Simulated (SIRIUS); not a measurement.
## AlAs under changes of volume

One of the cells (23.128 Å³/atom); the others are scaled copies at fixed shape and fractional positions:

```
CELL_PARAMETERS angstrom
0.00000 2.84914 2.84914
2.84914 0.00000 2.84914
2.84914 2.84914 0.00000
ATOMIC_POSITIONS crystal
As 0.75000 0.75000 0.75000
Al 0.00000 0.00000 0.00000
```

- Program: SIRIUS 7.12.0
- Functional: PBEsol
- Potentials or basis: all-electron FP-LAPW
- Cutoff: 184 eV
- Basis: apw+lo standard
- k mesh: 8 × 8 × 8
- Occupations: fermi-dirac, width 0.05 eV
- Spin: no spin polarisation

| volume (Å³/atom) | energy over the lowest point (meV/atom) | gap on the mesh (eV) |
| --- | --- | --- |
| 21.314 | 24.70 | 1.22 |
| 21.768 | 11.15 | 1.26 |
| 22.221 | 2.99 | 1.30 |
| 23.128 | 0.00 | 1.36 |
| 23.582 | ? | ? |
| 24.035 | 12.20 | 1.43 |

Q: What does the run at 23.582 Å³/atom give?

A: Energy over the lowest point 4.46 meV/atom; gap on the mesh 1.40 eV.

Worked out: A Birch-Murnaghan fit of order 3 (a polynomial in V^(-2/3)) to the other rows has its minimum at 22.83 Å³/atom with B0 = V·E''(V) = 72 GPa and B' = 4.5. It gives 4.42 meV/atom at 23.582 Å³/atom, against the run's 4.46. A straight line through the other rows of the gap, of slope 1.72 eV per unit of ln V, gives 1.40 eV, against the run's 1.40.

Energies are extrapolated to zero smearing.

A mesh can miss the band edges. Spin-orbit coupling on As is left out.

Time and hardware: 6 timed runs behind this (PBEsol equation of state; inputs of 2 atoms) needed 37 to 39 s of wall time each (median 38 s), on one thread of Arm Neoverse V2. The hosts were shared, so the times are rough.
